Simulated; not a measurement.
Input and command of a calculation (plane waves; scalar-relativistic PAW potentials unless the input names others):

```yaml
crystal:
  lattice:
    - [3.9609597916, 0.0, 0.0]
    - [0.0, 3.9609597916, 0.0]
    - [0.0, 0.0, 3.9609597916]
  atoms:
    - { symbol: Nb, position: [0.0, 0.0, 0.0] }
    - { symbol: Ag, position: [0.5, 0.5, 0.5] }
    - { symbol: O, position: [0.5, 0.0, 0.0] }
    - { symbol: O, position: [0.0, 0.5, 0.0] }
    - { symbol: O, position: [0.0, 0.0, 0.5] }
basis:
  ecutwfc: 500
kpoints:
  mp_grid: { grid: [8, 8, 8] }
hamiltonian:
  xc: r2scan
scf:
  occupations: { method: gaussian, width: 0.02 }
  max_iter: 80
output:
  forces: true
  eigenvalues: true
  stress: true
magnetization:
  spin_polarized: many
```

```bash
dft run input.yaml --threads 1 --pin off --max-ram 2560MiB --backend cpu --events-out ev --progress --plain --runs-dir out
```

Will this input run?

The program refuses it, because of a value of the wrong type (magnetization.spin_polarized: not typed → "many"). Without that key it is accepted.

Abridged log:
```
Error: YAML parse error: error: line 26 column 19: invalid boolean (strict mode expects true/false)
  --> <input>:26:19
   |
24 |   stress: true
25 | magnetization:
26 |   spin_polarized: many
   |                   ^ invalid boolean (strict mode expects true/false)
```